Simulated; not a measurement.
WO2 under strain — field gradients at the nuclei

The cell is a diffraction structure from the COD, relaxed with PBE at fixed cell and then changed (z compressed by 2 %, ions relaxed).

```cif
data_structure
_symmetry_space_group_name_H-M 'P 1'
_symmetry_Int_Tables_number 1
_cell_length_a 5.5769
_cell_length_b 4.8986
_cell_length_c 5.5808
_cell_angle_alpha 90.000
_cell_angle_beta 121.188
_cell_angle_gamma 90.000
_cell_volume 130.43
loop_
_atom_site_label
_atom_site_type_symbol
_atom_site_fract_x
_atom_site_fract_y
_atom_site_fract_z
_atom_site_occupancy
W1 W 0.23060 0.99261 0.01563 1
W2 W 0.76940 0.49261 0.48437 1
W3 W 0.76940 0.00739 0.98437 1
W4 W 0.23060 0.50739 0.51563 1
O5 O 0.11840 0.21121 0.24498 1
O6 O 0.88160 0.71121 0.25502 1
O7 O 0.88160 0.78879 0.75502 1
O8 O 0.11840 0.28879 0.74498 1
O9 O 0.38639 0.68893 0.28985 1
O10 O 0.61361 0.18893 0.21015 1
O11 O 0.61361 0.31107 0.71015 1
O12 O 0.38639 0.81107 0.78985 1
```

Atom numbers follow the list; atoms alike are taken as one site, whose name carries the number of the first.

The numbers come from a DFT calculation (PBE, plane waves and PAW, scalar-relativistic, collinear spin, 420 eV cutoff, Γ-centred 8×8×8 k-points, Fermi–Dirac smearing 0.05 eV). Start moments as typed (μB): 2 on each W, none on the rest.

Conventions: |V_zz| ≥ |V_yy| ≥ |V_xx|, η = (V_xx − V_yy)/V_zz, C_Q = eQV_zz/h.

¹⁷O: I = 5/2, Q = -25.58 mb. Q values from Pyykkö, Mol. Phys. 116, 1328 (2018).

```tsv
site	atoms (order as listed)	first shell	V_zz (10²¹ V/m²)	η	C_Q (MHz)
W	1, 2, 3, 4	6 O at 1.95–2.07 Å	8.03	0.85	–
O5	5, 6, 7, 8	3 W at 1.95–2.00 Å; also 1 W at 3.19 Å	3.05	0.63	-1.89
O9	9, 10, 11, 12	3 W at 1.98–2.07 Å; also 1 W at 3.33 Å	-2.63	0.57	1.63
```

At O9 V_zz stands upright on the plane through its three neighbours (within 1°).

W has no stable isotope with a ground-state quadrupole moment in the table, so no C_Q is given.

With no gap above 0.1 eV, as in a metal, the gradients converge slowly in k; expect changes of a tenth or more on a denser mesh. Without spin–orbit coupling the gradients at and beside W can be off by some per cent, at some sites by more. At this changed cell the PBE pressure is 12 GPa. The start moments die out, and the run ends without spin.

The relaxation (5 steps) took 3.4 min of wall time (13 min of CPU time) and 2.6 GiB at its peak, on 4 threads of Intel Xeon Platinum 8259CL CPU @ 2.50GHz (Skylake/Cascade Lake) (x86_64; 16 cores open to the job, memory cap 8.0 GiB, no GPU), a shared host with a load of 0.4 a core.
